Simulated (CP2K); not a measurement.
Crystal: HfTe2.

```
Hf Te
1.0
     3.99240    0.00000    0.00000
    -1.99620    3.45752    0.00000
     0.00000    0.00000    7.03236
Hf Te
1 2
Direct
  0.00000 0.00000 0.00000
  0.66667 0.33333 0.75270
  0.33333 0.66667 0.24730
```

The cell is a database's computed one.

Base run:

| Quantity | Value |
| --- | --- |
| Program | CP2K 2026.2 |
| Functional | PBE |
| Potentials or basis | GTH_POTENTIALS Hf GTH-PBE-q12, Te GTH-PBE-q6; DZVP-MOLOPT-SR-GTH basis |
| Density cutoff | 6123 eV |
| k mesh | 6 × 6 × 3 |
| Occupations | fermi-dirac, width 0.05 eV |
| Spin | no spin polarisation |

Its results: band gap on the k mesh none (metal or under the smearing width); largest force 0.274 eV/Å.

Task: The run is repeated on the same cell with these changes: hubbard terms from none to Hf d U = 6.0 eV. What comes out?

Result: Band gap on the k mesh 0.63 eV, indirect (least direct gap 1.36 eV); largest force 0.461 eV/Å.

The U term pushes filled and empty states of the shell apart.

Caveats: the basis of atomic orbitals isn't converged, which shifts pressures, moduli and gaps; this program's U acts on Mulliken populations of all basis functions of the shell, so it isn't the U of plane-wave codes (some runs); energies scatter by some meV and the pressure isn't listed (some runs); spin-orbit coupling is left out, which moves the levels of the heavy elements (some runs); an odd mesh through Γ misses points on the zone boundary, where band edges often lie (some runs).

Wall times with 3 atoms in the input: PBE single point, 21 s; PBE+U single point, 26 s. They ran on one thread of Intel Xeon 6975P-C (Granite Rapids). Launch command: `OMP_NUM_THREADS=1 cp2k.psmp -i hfte2_scf.inp -o hfte2_scf.out`. Each time covers all that its run computed. The hosts were shared, so the times are rough.
